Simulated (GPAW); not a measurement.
The system is SnO2 (Cassiterite).

```xyz
6
Lattice="4.7380 0.0000 0.0000 0.0000 4.7380 0.0000 0.0000 0.0000 3.1865" Properties=species:S:1:pos:R:3 pbc="T T T"
Sn    2.3690    2.3690    1.5933
Sn    0.0000    0.0000    0.0000
O     3.8240    0.9140    1.5933
O     3.2830    3.2830    0.0000
O     0.9140    3.8240    1.5933
O     1.4550    1.4550    0.0000
```

- Program: GPAW 26.7.0
- Task: relaxation of cell and atoms
- Functional: PW91
- Potentials or basis: PAW data sets generated in the run's folder for this functional
- Cutoff: 800 eV
- Basis: pw
- k mesh: 4 × 4 × 5
- Occupations: fermi-dirac, width 0.05 eV
- Spin: no spin polarisation

At the start: pressure 8.6 GPa; volume 11.92 Å³/atom.

**Question.** Where does the relaxation end?

**Answer.** Over 7 steps the energy falls by 13.8 meV/atom and the volume is 12.42 Å³/atom (+4.2 %); space group P4_2/mnm (No. 136, to 0.05 Å).

Step by step:
| step | energy change (eV) | largest force (eV/Å) | pressure (GPa) | volume (Å³) |
| --- | --- | --- | --- | --- |
| 1 | 0.0000 | 0.2522 | 8.63 | 71.53 |
| 2 | -0.0199 | 0.1462 | 7.45 | 71.86 |
| 3 | -0.0703 | 0.2238 | 2.10 | 73.56 |
| 4 | -0.0756 | 0.2113 | 1.10 | 73.95 |
| 5 | -0.0816 | 0.0964 | -0.13 | 74.49 |
| 6 | -0.0825 | 0.0220 | -0.15 | 74.54 |
| 7 | -0.0826 | 0.0047 | -0.01 | 74.50 |

Final structure:
```xyz
6
Lattice="4.7998 0.0000 0.0000 0.0000 4.7998 0.0000 0.0000 0.0000 3.2339" Properties=species:S:1:pos:R:3 pbc="T T T"
Sn    2.3999    2.3999    1.6169
Sn    0.0000    0.0000    0.0000
O     3.8711    0.9288    1.6169
O     3.3287    3.3287    0.0000
O     0.9288    3.8711    1.6169
O     1.4711    1.4711    0.0000
```

Caveat: the k mesh is coarse; the real-space grid changes only in steps as the cell moves.

Time and hardware: the PW91 cell relaxation behind this (6 atoms in its input) took 6.5 min of wall time on one thread of Arm Neoverse V2. The host was shared with other jobs, which can slow a run.
